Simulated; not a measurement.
# Mg3Si (Pmm2): equation of state

How stiff is Mg3Si in PBE, and what volume does it want? The cell is scaled to several volumes.

Program: an electronic-structure code. These are calculated values, not measurements. Logs are shortened: lines on timing, memory, paths and dates and some standing lists are left out, and cuts for length are marked.

## 1. The structure

It takes space group Pmm2 (No. 25, orthorhombic). Conventional cell: a = 3.127 Å, b = 4.935 Å, c = 5.196 Å, α = 90.00°, β = 90.00°, γ = 90.00°. Si (site symmetry mm2) has 10 Mg at 2.98 to 3.05 Å and 2 Si at 3.13 Å as nearest neighbours. Around Mg (site symmetry mm2) lie 10 Mg at 2.97 to 3.13 Å and 2 Si at 2.98 Å. Around Mg (site symmetry mm2) lie 8 Mg at 2.97 to 3.13 Å and 4 Si at 3.04 Å. Mg (site symmetry mm2) has 4 Si at 3.02 to 3.05 Å and 8 Mg at 3.04 to 3.13 Å as nearest neighbours.

The cell comes from a database or a generator and needn't be the stable form of this composition.

## 2. Single point, PBE, 18.85 Å³/atom (volume scaled by 0.94)

input.yaml

```yaml
crystal:
  lattice:
    - [3.0634116381, 0.0, 0.0]
    - [0.0, 4.834445527, 0.0]
    - [0.0, 0.0, 5.0902595414]
  atoms:
    - { symbol: Si, position: [0.5, 0.0, 0.164367] }
    - { symbol: Mg, position: [0.5, 0.5, 0.841382] }
    - { symbol: Mg, position: [0.0, 0.5, 0.326476] }
    - { symbol: Mg, position: [0.0, 0.0, 0.667775] }
hamiltonian:
  xc: pbe
  pseudopotentials: { kind: paw }
kpoints:
  mp_grid: { grid: [9, 6, 5] }
scf:
  occupations: { method: fermi_dirac, width: 0.05 }
output:
  forces: true
  stress: true
  eigenvalues: true
```

Potentials or basis: built-in PAW.

On the command line:

```
> dft run input.yaml --threads 2 --pin off --max-ram 5120MiB --backend cpu --events-out ev --progress --plain --runs-dir out
```

The program printed:

```text
Warning: RAYON_NUM_THREADS=2 ignored (pool sized by the plan → 2); use --threads N
Engine: dft, x86_64-unknown-linux-gnu
Pseudopotentials: kind: paw
Pseudopotential: Si, paw, valence charge 4, recommended cutoff 420 eV (normal), Si.paw
Pseudopotential: Mg, paw, valence charge 10, recommended cutoff 420 eV (normal), Mg.paw
Functional definition: PBE
  parameter kappa = 0.804
  parameter beta = 0.06672455060314922
  exchange = pbe_x(kappa = kappa, mu = beta*pi^2/3)
  correlation = pbe_c(beta = beta)
Crystal: 4 atoms, lattice volume = 75.386 Å³
Basis set: ecut = 420 eV, 1463 PW (Γ), exchange–correlation on 48×72×72 points (8 copies of the dense FFT grid, shifted against one another)
Bands: 21, of which v1, the nominal top of the filled ones, is band 17 counted from 1 (16 counted from 0)
Symmetry: 4 space group operations
Space group: Pmm2 (ITA 25), of the structure as read, at distance tolerance 4.2e-5 Å
k-points: 60 of 270 (time reversal used)
Non-local potential: Si, projectors of the file, l = 0: 2, l = 1: 2, l = 2: 2
Non-local potential: Mg, projectors of the file, l = 0: 3, l = 1: 2, l = 2: 1
PAW form: soft (Blöchl's): semilocal exchange-correlation on the pseudo side does not see the compensation charge
PAW one-centre angular grid: Si, 110 points (default); XC on 64 Gauss nodes
PAW one-centre angular grid: Mg, 110 points (default); XC on 64 Gauss nodes
Initial density: superposition of atomic densities (neutral atoms: chi_scale 0, normalization atom), corrected by the library's trained network
Initial wavefunctions: pseudopotential atomic-orbital guess
Functional: x = pbe(κ = 0.804, μ = 0.2195149727645171), c = pbe(β = 0.06672455060314922)
SCF iter   1: F=—  HF=-6406.775280 eV  |F-HF|=—  |Δ(HF+E_count)|=         —  Δρ=1.48e-3  dr2=4.71e-3  ethr=1.77e-3  ⟨swp⟩=5.6  Hψ=5886  notcnv=0
preconditioner: auto → Kerker (q_TF=auto, 2.389 Å⁻¹)  [metal: Δε(μ)=0.035 eV  Ē_g=6.216 eV  σ=0.050 eV  W_gap=0.17  n_scr=10 (ndim 8)  ℏωp=13.5 eV  f_vac=0.000  D(μ)=1.99/eV (n_scr^D=10)]
SCF iter   2: F=—  HF=-6406.774342 eV  |F-HF|=—  |Δ(HF+E_count)|=   9.39e-4  Δρ=8.40e-4  dr2=1.51e-3  ethr=1.38e-5  ⟨swp⟩=1.9  Hψ=2268  notcnv=0
SCF iter   3: F=—  HF=-6406.774129 eV  |F-HF|=—  |Δ(HF+E_count)|=   2.12e-4  Δρ=3.59e-4  dr2=9.59e-5  ethr=4.44e-6  ⟨swp⟩=2.4  Hψ=1740  notcnv=0
SCF iter   4: F=—  HF=-6406.774049 eV  |F-HF|=—  |Δ(HF+E_count)|=   8.06e-5  Δρ=1.45e-4  dr2=1.93e-5  ethr=2.82e-7  ⟨swp⟩=2.1  Hψ=2049  notcnv=0
SCF iter   5: F=—  HF=-6406.774041 eV  |F-HF|=—  |Δ(HF+E_count)|=   7.38e-6  Δρ=5.08e-5  dr2=1.32e-6  ethr=5.68e-8  ⟨swp⟩=2.0  Hψ=2287  notcnv=0
SCF iter   6: F=-6406.774040 eV  HF=-6406.774040 eV  |F-HF|=5.51e-8  |Δ(HF+E_count)|=   1.15e-6  Δρ=9.76e-6  dr2=4.78e-8  ethr=2.94e-10  ⟨swp⟩=4.3  Hψ=6674  notcnv=0
SCF 1 converged in 6 iterations: F = -6406.774040 eV  dr2 = 4.78e-8
SCF converged after 6 iterations
Free energy (F): -6406.774040 eV
Harris-Foulkes:  -6406.774040 eV  (|F-HF|=5.51e-8)
Internal energy: -6406.758126 eV  (E = F + TS)
E sigma→0 (E₀):  -6406.766083 eV
Entropy (-TS):   -0.015914 eV (-3.979 meV/atom)
Fermi energy:    7.455352 eV
--- Per-component energies (eV) ---
  E_band       = -1009.538822
  E_kinetic    = 266.308235
  E_local      = -4862.988448  (includes V_loc(G=0)·N_el)
  E_nonlocal   = 312.570950
  E_hartree    = 1759.099411
  E_xc         = -142.092267
  E_vxc        = -158.907751  (∫ρ·V_xc dr)
  E_paw        = -1388.852109  (= ΣΔE_a)
  E_vpaw       = -84.729225  (= ΣTr[D̂ρ^β])
  E_aug_tail   = 0.000001  (compensation charges beyond the density's cutoff)
  E_ewald      = -2350.803899
  E_smearing   = -0.015914  (= −TS)
  E_closure    = 0.000000  (closes the sum)
  Σ components = -6406.774040   (vs F -6406.774040, Δ=0.00e0)
--- Forces (eV/Å), atoms counted from 1 ---
  atom   1  Si     0.00000000     0.00000000     0.00232849
  atom   2  Mg     0.00000000     0.00000000    -0.03851880
  atom   3  Mg     0.00000000     0.00000000     0.00765891
  atom   4  Mg     0.00000000     0.00000000     0.02853262
  max |Σ_I F_I| component: 1.21e-6 eV/Å
--- Stress (GPa, compression-positive) ---
        2.536508       0.000000       0.000000
        0.000000       2.831751       0.000000
        0.000000       0.000000       3.816979
  P = ⅓ Tr σ = 3.0617 GPa (30.617 kbar)
--- Band table (eV; the first three rows and the last of 60) ---
  k-point 0: bands = ["-68.5744", "-68.5583", "-68.3530", "-35.3367", "-35.3339", "-35.3205", "-35.3129", "-35.3033", "-35.3009", "-35.1080", "-35.1071", "-35.0874", "-2.3610", "3.3560", "3.8893", "4.1987", "5.6687", "9.4322", "10.2789", "10.4485", "10.9511"]
  k-point 1: bands = ["-68.5744", "-68.5583", "-68.3530", "-35.3365", "-35.3328", "-35.3204", "-35.3131", "-35.3033", "-35.3009", "-35.1092", "-35.1072", "-35.0875", "-2.2120", "2.0067", "4.3499", "4.8423", "6.5514", "8.0876", "9.0073", "11.6886", "12.2577"]
  k-point 2: bands = ["-68.5744", "-68.5583", "-68.3530", "-35.3361", "-35.3310", "-35.3202", "-35.3135", "-35.3034", "-35.3010", "-35.1110", "-35.1072", "-35.0876", "-1.8992", "0.9054", "4.6869", "5.5509", "6.8732", "6.9523", "9.7773", "11.7984", "12.6010"]
  k-point 59: bands = ["-68.5726", "-68.5567", "-68.3513", "-35.3474", "-35.3362", "-35.3279", "-35.3260", "-35.3137", "-35.2980", "-35.1119", "-35.1075", "-35.1058", "1.1880", "3.9590", "4.3730", "4.8184", "5.7150", "6.8837", "7.3352", "7.8126", "12.2008"]
```

Wall time 2.6 s (2 threads of AMD EPYC 7R43 (Zen 3), shared host); peak memory 0.45 GiB.

What came out:

| Quantity | Value |
| --- | --- |
| Free energy | -6406.7740 eV |
| Pressure | 3.1 GPa |
| Largest force | 0.039 eV/Å |
| Band gap on the k mesh | none (metal or under the smearing width) |

## 3. Single point, PBE, 19.25 Å³/atom (volume scaled by 0.96)

Edit input.yaml of step 2 so:

```diff
@@ -2,5 +2,5 @@
   lattice:
-    - [3.0634116381, 0.0, 0.0]
-    - [0.0, 4.834445527, 0.0]
-    - [0.0, 0.0, 5.0902595414]
+    - [3.0849856703, 0.0, 0.0]
+    - [0.0, 4.8684920398, 0.0]
+    - [0.0, 0.0, 5.1261076207]
   atoms:
@@ -21 +21,5 @@
   eigenvalues: true
+  write_density: true
+  write_potential: true
+  elf: true
+  volumetric_format: npy
```

Potentials or basis: built-in PAW.

On the command line:

```
> dft run input.yaml --threads 2 --pin off --max-ram 5120MiB --backend cpu --events-out ev --progress --plain --runs-dir out
```

Wall time 3.6 s (2 threads of AMD EPYC 7R43 (Zen 3), shared host); peak memory 0.46 GiB.

It converged, with:

- Free energy: -6406.7988 eV
- Pressure: 1.9 GPa
- Largest force: 0.031 eV/Å
- Band gap on the k mesh: none (metal or under the smearing width)

## 4. Single point, PBE, 19.65 Å³/atom (volume scaled by 0.98)

Edit input.yaml of step 3 so:

```diff
@@ -2,5 +2,5 @@
   lattice:
-    - [3.0849856703, 0.0, 0.0]
-    - [0.0, 4.8684920398, 0.0]
-    - [0.0, 0.0, 5.1261076207]
+    - [3.1062621058, 0.0, 0.0]
+    - [0.0, 4.902068908, 0.0]
+    - [0.0, 0.0, 5.1614612042]
   atoms:
@@ -21,5 +21 @@
   eigenvalues: true
-  write_density: true
-  write_potential: true
-  elf: true
-  volumetric_format: npy
```

On the command line:

```
> dft run input.yaml --threads 2 --pin off --max-ram 5120MiB --backend cpu --events-out ev --progress --plain --runs-dir out
```

Wall time 3.3 s (2 threads of AMD EPYC 7R43 (Zen 3), shared host); peak memory 0.47 GiB.

The run converged. Its results:

```yaml
Free_energy: -6406.8126 eV
Pressure: 0.9 GPa
Largest_force: 0.032 eV/Å
Band_gap_on_the_k_mesh: none (metal or under the smearing width)
```

## 5. Single point, PBE, 20.05 Å³/atom

Edit input.yaml of step 4 so:

```diff
@@ -2,5 +2,5 @@
   lattice:
-    - [3.1062621058, 0.0, 0.0]
-    - [0.0, 4.902068908, 0.0]
-    - [0.0, 0.0, 5.1614612042]
+    - [3.127251, 0.0, 0.0]
+    - [0.0, 4.935192, 0.0]
+    - [0.0, 0.0, 5.196337]
   atoms:
```

On the command line:

```
> dft run input.yaml --threads 2 --pin off --max-ram 5120MiB --backend cpu --events-out ev --progress --plain --runs-dir out
```

Wall time 2.5 s (2 threads of AMD EPYC 7R43 (Zen 3), shared host); peak memory 0.46 GiB.

The run converged. Its results:

| Item | Value |
| --- | --- |
| Free energy | -6406.8164 eV |
| Pressure | -0.1 GPa |
| Largest force | 0.033 eV/Å |
| Band gap on the k mesh | none (metal or under the smearing width) |

## 6. Single point, PBE, 20.45 Å³/atom (volume scaled by 1.02)

Edit input.yaml of step 5 so:

```diff
@@ -2,5 +2,5 @@
   lattice:
-    - [3.127251, 0.0, 0.0]
-    - [0.0, 4.935192, 0.0]
-    - [0.0, 0.0, 5.196337]
+    - [3.1479618751, 0.0, 0.0]
+    - [0.0, 4.9678763432, 0.0]
+    - [0.0, 0.0, 5.2307508307]
   atoms:
```

Potentials or basis: built-in PAW.

On the command line:

```
> dft run input.yaml --threads 2 --pin off --max-ram 5120MiB --backend cpu --events-out ev --progress --plain --runs-dir out
```

It took 3.2 s on 2 threads of AMD EPYC 7R43 (Zen 3), shared host; peak memory 0.46 GiB.

It converged, with:

* Free energy: -6406.8114 eV
* Pressure: -0.9 GPa
* Largest force: 0.034 eV/Å
* Band gap on the k mesh: none (metal or under the smearing width)

## 7. Single point, PBE, 20.85 Å³/atom (volume scaled by 1.04)

Edit input.yaml of step 6 so:

```diff
@@ -2,5 +2,5 @@
   lattice:
-    - [3.1479618751, 0.0, 0.0]
-    - [0.0, 4.9678763432, 0.0]
-    - [0.0, 0.0, 5.2307508307]
+    - [3.1684037588, 0.0, 0.0]
+    - [0.0, 5.0001361845, 0.0]
+    - [0.0, 0.0, 5.264717697]
   atoms:
```

On the command line:

```
> dft run input.yaml --threads 2 --pin off --max-ram 5120MiB --backend cpu --events-out ev --progress --plain --runs-dir out
```

Wall time 2.6 s (2 threads of AMD EPYC 7R43 (Zen 3), shared host); peak memory 0.45 GiB.

The run converged. Its results:

| Quantity | Value |
| --- | --- |
| Free energy | -6406.7982 eV |
| Pressure | -1.7 GPa |
| Largest force | 0.035 eV/Å |
| Band gap on the k mesh | none (metal or under the smearing width) |

## 8. Single point, PBE, 21.25 Å³/atom (volume scaled by 1.06)

Edit input.yaml of step 7 so:

```diff
@@ -2,5 +2,5 @@
   lattice:
-    - [3.1684037588, 0.0, 0.0]
-    - [0.0, 5.0001361845, 0.0]
-    - [0.0, 0.0, 5.264717697]
+    - [3.1885852185, 0.0, 0.0]
+    - [0.0, 5.0319850443, 0.0]
+    - [0.0, 0.0, 5.2982518348]
   atoms:
```

On the command line:

```
> dft run input.yaml --threads 2 --pin off --max-ram 5120MiB --backend cpu --events-out ev --progress --plain --runs-dir out
```

It took 2.7 s on 2 threads of AMD EPYC 7R43 (Zen 3), shared host; peak memory 0.46 GiB.

Results (log left out):

```
Free energy            : -6406.7778 eV
Pressure               : -2.4 GPa
Largest force          : 0.038 eV/Å
Band gap on the k mesh : none (metal or under the smearing width)
```

## 9. Equation of state, PBE

Potentials or basis: built-in PAW.

This step only gathers the single runs of the series.

What came out:

```
Equilibrium volume                        : 20.02 Å³/atom
Bulk modulus at fixed shape and positions : 45 GPa
Pressure derivative of the bulk modulus   : 4.1
```

Energy against volume, from the lowest point:
```
volume (Å³/atom)  energy (meV/atom)
          18.847              10.60
          19.248               4.41
          19.649               0.97
          20.050               0.00
          20.451               1.27
          20.852               4.56
          21.252               9.67
```

Caveat: the cell was scaled at fixed shape and fractional positions, which overstates the stiffness of a crystal with free parameters, most of all of layers and chains.
